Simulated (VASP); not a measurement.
## Cs: relaxation of the atoms with PBE+D3

Cs, a slab with vacuum:

```xyz
4
Lattice="5.5838 0.0000 0.0000 0.0000 7.8967 0.0000 0.0000 0.0000 23.3757" Properties=species:S:1:pos:R:3 pbc="T T T"
Cs    2.7919    3.9483    7.5000
Cs    0.0000    0.0000   10.2919
Cs    2.7919    3.9483   13.0838
Cs    0.0000    0.0000   15.8757
```

The slab is cut from a database's or a generator's crystal, which needn't be the stable form of the element.

```yaml
Program: VASP 6.6.1
Task: relaxation of the atoms
Functional: PBE
Dispersion: D3
Potentials_or_basis: VASP PAW PBE potentials, release 64 (Cs_sv)
Cutoff: 520 eV
k_mesh: 4 × 3 × 1
Occupations: fermi-dirac, width 0.05 eV
Spin: no spin polarisation
Dipole_correction: yes
Atoms_held_fixed_from_0: "[0, 1]"
Further_INCAR_settings: ALGO = Normal; EDIFF = 1e-06; IBRION = 2; EDIFFG = -0.005; NSW = 60
```

The energy gained by relaxing is 0.3 meV/atom and the ionic steps are 10. The band gap on the k mesh is none (metal or under the smearing width) and the dispersion energy per atom is -0.079 eV.

The path:
| step | energy change (eV) | largest force (eV/Å) | pressure (GPa) |
| --- | --- | --- | --- |
| 1 | 0.0000 | 0.0189 | -0.07 |
| 2 | 0.0000 | 0.0188 | -0.07 |
| 3 | -0.0001 | 0.0188 | -0.07 |
| 4 | -0.0002 | 0.0191 | -0.07 |
| 5 | -0.0004 | 0.0195 | -0.07 |
| 6 | -0.0006 | 0.0205 | -0.07 |
| 7 | -0.0008 | 0.0221 | -0.06 |
| 8 | -0.0008 | 0.0223 | -0.07 |
| 9 | -0.0009 | 0.0212 | -0.07 |
| 10 | -0.0011 | 0.0200 | -0.06 |

Final structure:
```cif
data_structure
_symmetry_space_group_name_H-M 'P 1'
_symmetry_Int_Tables_number 1
_cell_length_a 5.5838
_cell_length_b 7.8967
_cell_length_c 23.3757
_cell_angle_alpha 90.000
_cell_angle_beta 90.000
_cell_angle_gamma 90.000
_cell_volume 1030.71
loop_
_atom_site_label
_atom_site_type_symbol
_atom_site_fract_x
_atom_site_fract_y
_atom_site_fract_z
_atom_site_occupancy
Cs1 Cs 0.50000 0.50000 0.32085 1
Cs2 Cs 0.00000 0.00000 0.44028 1
Cs3 Cs 0.50000 0.50000 0.55944 1
Cs4 Cs 0.00000 0.00000 0.67479 1
```

Levels at points of the mesh, in eV from the Fermi level:
```tsv
k point	band 15	band 16	band 17	band 18	band 19	band 20	band 21	band 22
(0.00, 0.00, 0.00)	-10.72	-10.72	-1.44	-0.83	0.00	0.48	0.72	1.03
(0.50, 0.00, 0.00)	-10.75	-10.75	-0.07	-0.07	0.33	0.33	0.99	0.99
```

Run time: 12 min on 1 thread of Intel(R) Xeon(R) Platinum 8488C (Sapphire Rapids) (shared host), peak memory 0.97 GiB.

The run has no spin-orbit coupling, so splittings on Cs are missing.
